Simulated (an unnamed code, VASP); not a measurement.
# Ag in VASP and in the unnamed code

File INCAR:

```
SYSTEM = Ag
PREC = Accurate ; ENCUT = 600
EDIFF = 1E-6 ; ISMEAR = 0
SIGMA = 0.1 ; LREAL = .FALSE.
LASPH = .TRUE. ; NELM = 80
ALGO = Normal ; ISIF = 3
LWAVE = .FALSE. ; LCHARG = .FALSE.
GGA = PS ; IBRION = 2
NSW = 80 ; EDIFFG = -0.05
```

KPOINTS

```
regular mesh
0
G
  10 10 10
  0 0 0
```

File POSCAR:

```
Ag
1.0
   -1.5400500338      1.5400500338      1.4493745225
    1.5400500338     -1.5400500338      1.4493745225
    1.5400500338      1.5400500338     -1.4493745225
Ag
1
Direct
    0.0000000000      0.0000000000      0.0000000000
```

Input for the unnamed code:

```yaml
crystal:
  lattice:
    - [-1.5400500338, 1.5400500338, 1.4493745225]
    - [1.5400500338, -1.5400500338, 1.4493745225]
    - [1.5400500338, 1.5400500338, -1.4493745225]
  atoms:
    - { symbol: Ag, position: [0.0, 0.0, 0.0] }
basis:
  ecutwfc: 420
kpoints:
  mp_grid: { grid: [10, 10, 10] }
hamiltonian:
  xc: pbesol
scf:
  occupations: { method: gaussian, width: 0.1 }
output:
  forces: true
  stress: true
  eigenvalues: true
relax:
  adjacent_minimum: "off"
  f_tol: 0.05
  max_steps: 60
  cell: { stress_tol: 0.5 }
```

Alike in both runs: task relaxation of cell and atoms; functional PBEsol; k mesh 10 × 10 × 10; occupations gaussian, width 0.1 eV; no spin polarisation.

|  | VASP | unnamed code |
| --- | --- | --- |
| version | VASP 6.6.1 | unnamed code |
| potentials or method | VASP PAW PBE potentials, release 64 (Ag) | scalar-relativistic, plane waves, PAW |
| plane-wave cutoff (eV) | 600 | 420 |
| valence electrons in the cell | 11 | 19 |

```tsv
	VASP	unnamed code	unnamed code less VASP
gap on the k mesh at the Fermi level, each at its own relaxed structure (eV)	none	none	-
relaxed volume (Å³/atom)	16.76	16.83	+0.067
relaxed cell length with the largest relative difference (Å)	2.801	2.804	+0.0025
energy change over the relaxation (meV/atom)	-305	-313	-8.1
```

A gap of «none» marks a metal or a gap that the smearing closes. The two sets of potentials don't hold the same shells in valence.

Caveats: the volume moved by over 15 % (VASP); the PAW data sets were made with another functional, which shifts forces and pressure a little (VASP).

How long it took:

|  | VASP | unnamed code |
| --- | --- | --- |
| wall time | not given | 3.5 s |
| run on | 1 core | 1 thread |
| processor | Intel Xeon Platinum 8259CL (Skylake/Cascade Lake) | Intel Xeon 6975P-C (Granite Rapids) |
| launch command | `mpirun -np 1 vasp_std > vasp.out` | `dft run input.yaml --threads 1 --pin off --max-ram 2560MiB --backend cpu --events-out ev --progress --plain --runs-dir out` |

Each run was timed once on a shared host, so it is rough. The unnamed code's time covers its whole relaxation, of 5 steps. The unnamed code was a development build.
